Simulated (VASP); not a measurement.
**Cs2SnBr6: electric field gradients with PBEsol**

Cs2SnBr6:

```xyz
9
Lattice="0.0000 5.4931 5.4931 5.4931 0.0000 5.4931 5.4931 5.4931 0.0000" Properties=species:S:1:pos:R:3 pbc="T T T"
Cs    8.2397    8.2397    8.2397
Cs    2.7466    2.7466    2.7466
Sn    0.0000    0.0000    0.0000
Br    5.4931    5.4931    2.6296
Br    5.4931    5.4931    8.3567
Br    2.6296    5.4931    5.4931
Br    5.4931    2.6296    5.4931
Br    8.3567    5.4931    5.4931
Br    5.4931    8.3567    5.4931
```

The cell is a database's computed one.

```
Program                : VASP 6.6.1
Task                   : electric field gradients
Functional             : PBEsol
Potentials or basis    : VASP PAW PBE potentials, release 64 (Cs_sv, Sn_d, Br)
Cutoff                 : 600 eV
k mesh                 : 4 × 4 × 4
Occupations            : fermi-dirac, width 0.02 eV
Spin                   : no spin polarisation
Further INCAR settings : ALGO = Normal; EDIFF = 1e-07
```

| Quantity | Value |
| --- | --- |
| Pressure | -0.5 GPa |
| Largest force | 0.016 eV/Å |
| Band gap on the k mesh | 1.38 eV, direct |

Forces in eV/Å, atoms in the order of the input:
```
Cs   0.000  0.000  0.000
Cs   0.000  0.000  0.000
Sn   0.000  0.000  0.000
Br   0.000  0.000 -0.016
Br   0.000  0.000  0.016
Br  -0.016  0.000  0.000
Br   0.000 -0.016  0.000
Br   0.016  0.000  0.000
Br   0.000  0.016  0.000
```

Levels at points of the mesh, in eV from the valence-band top:
| k point | band 34 | band 35 | band 36 | band 37 | band 38 | band 39 | band 40 | band 41 |
| --- | --- | --- | --- | --- | --- | --- | --- | --- |
| (0.00, 0.00, 0.00) | -0.41 | 0.00 | 0.00 | 0.00 | 1.38 | 4.90 | 5.16 | 5.16 |
| (0.50, 0.00, 0.00) | -0.44 | -0.25 | -0.24 | -0.24 | 2.22 | 4.84 | 6.16 | 6.33 |
| (0.50, 0.50, 0.00) | -0.66 | -0.63 | -0.63 | -0.02 | 2.45 | 5.93 | 5.93 | 6.27 |

Electric field gradients, principal values (V/Å²):
```tsv
atom	Vxx	Vyy	Vzz
1 Cs	0.000	0.000	-0.001
2 Cs	0.000	0.000	-0.001
3 Sn	0.001	0.001	-0.002
4 Br	-178.247	-178.247	356.493
5 Br	-178.247	-178.247	356.493
6 Br	-178.247	-178.247	356.493
7 Br	-178.247	-178.247	356.493
8 Br	-178.247	-178.247	356.493
9 Br	-178.247	-178.247	356.493
```

Run time: 2.4 min on 1 thread of Intel(R) Xeon(R) 6975P-C (Granite Rapids), on a shared host, peak memory 0.65 GiB.

Caveat: the PAW data sets were made with another functional, which shifts forces and pressure a little; spin-orbit coupling is left out, which moves the levels of the heavy elements. Expect the measured gap to be larger: semilocal functionals such as PBEsol lack the derivative discontinuity.
